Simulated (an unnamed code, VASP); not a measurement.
Two plane-wave programs on ZrN

Contents of INCAR:

```
SYSTEM = ZrN
PREC = Accurate
ENCUT = 550
EDIFF = 1E-7
ISMEAR = 0
SIGMA = 0.02
LREAL = .FALSE.
LASPH = .TRUE.
NELM = 80
ALGO = Normal
ISIF = 2
LWAVE = .FALSE.
LCHARG = .FALSE.
GGA = CA
```

KPOINTS

```
Automatic mesh
0
G
  10 10 10
  0 0 0
```

Contents of POSCAR:

```
ZrN
1.0
    0.0000000000      2.3000000000      2.3000000000
    2.3000000000      0.0000000000      2.3000000000
    2.3000000000      2.3000000000      0.0000000000
Zr N
1 1
Cartesian
    2.3000000000      2.3000000000      2.3000000000
    0.0000000000      0.0000000000      0.0000000000
```

File input.yaml:

```yaml
crystal:
  lattice:
    - [0.0, 2.3, 2.3]
    - [2.3, 0.0, 2.3]
    - [2.3, 2.3, 0.0]
  atoms:
    - { symbol: Zr, position: [0.5, 0.5, 0.5] }
    - { symbol: "N", position: [0.0, 0.0, 0.0] }
hamiltonian:
  xc: lda
  pseudopotentials: { kind: paw }
kpoints:
  mp_grid: { grid: [10, 10, 10] }
scf:
  occupations: { method: gaussian, width: 0.02 }
output:
  forces: true
  stress: true
  eigenvalues: true
```

Alike in both runs: task single point; functional LDA; k mesh 10 × 10 × 10; occupations gaussian, width 0.02 eV; no spin polarisation.

|  | VASP | unnamed code |
| --- | --- | --- |
| version | VASP 6.6.1 | unnamed code |
| potentials or method | VASP PAW LDA potentials, release 64 (Zr_sv_GW, N_GW) | unnamed-code PAW |
| plane-wave cutoff (eV) | 550 | 420 |
| valence electrons in the cell | 17 | 17 |

The unnamed code gave:

```
gap on the k mesh at the Fermi level (eV) : none
pressure (GPa)                            : -12.7
```

Which values does VASP return?

gap on the k mesh at the Fermi level (eV): none; pressure (GPa): -12.9.

A gap of «none» marks a metal or a gap that the smearing closes.

Caveats: the pressure holds a Pulay correction of +0.5 GPa for the finite cutoff (unnamed code); the PAW data sets come from PBE, with cores solved anew for the run's functional, which leaves a small shift of forces and pressure (unnamed code).

Cost of the runs:

|  | VASP | unnamed code |
| --- | --- | --- |
| wall time | not given | 0.53 s |
| run on | 1 core | 2 threads |
| processor | Intel Xeon Platinum 8488C (Sapphire Rapids) | Intel Xeon 6975P-C (Granite Rapids) |
| launch command | `mpirun -np 1 vasp_std > vasp.out` | `dft run input.yaml --threads 2 --pin off --max-ram 5632MiB --backend cpu --events-out ev --progress --plain --runs-dir out` |

Each time is that of a single run on a shared host, so it is rough. A run may also have computed things that aren't shown. The unnamed code was a development build.
